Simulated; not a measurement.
# Equation of state of GdAg under PBEsol

```xyz
2
Lattice="3.6530 0.0000 0.0000 0.0000 3.6530 0.0000 0.0000 0.0000 3.6530" Properties=species:S:1:pos:R:3 pbc="T T T"
Gd    1.8265    1.8265    1.8265
Ag    0.0000    0.0000    0.0000
```

The cell was scaled at fixed shape and fractions and run with an electronic-structure code, all-electron LAPW, scalar-relativistic; PBEsol, k mesh 7 × 7 × 7 on the cell of 2 atoms, fermi-dirac occupations of 0.05 eV, collinear spin, ferromagnetic start, no spin-orbit coupling. Energies are those that the program minimises, any entropy of the smearing included. For a metal such a mesh isn't converged to the digits shown. The magnetic state is the one that the start led to, which needn't be the lowest. Plain semilocal runs treat an open f shell poorly.

```csv
V (Å³/atom),energy over the lowest row (meV/atom)
22.9111,3.71
23.3986,0.00
23.8861,?
24.3736,5.30
24.8610,13.43
25.3485,24.67
25.8360,38.69
```

Question: Fit the third-order Birch-Murnaghan form, give V0, B0 and B′, and predict the energy left open.

Answer: With y = (V0/V)^(2/3), E = E0 + (9 V0 B0/16) [(y - 1)³ B′ + (y - 1)² (6 - 4y)]. Least squares through the rows shown give V0 = 23.5597 Å³/atom, E0 = -0.24 meV, B0 = 67.31 GPa (1 eV/Å³ = 160.218 GPa) and B′ = 4.57, with a largest miss of 0.01 meV. At V = 23.8861 the form with these constants gives 0.69 meV; the run gave 0.69 meV an atom.

The PBEsol equation of state behind this (2 atoms in its input) took 2.6 min (wall time) on 2 threads of Intel Xeon Platinum 8259CL (Skylake/Cascade Lake). The host was shared, so the time is rough. The program was a development build.
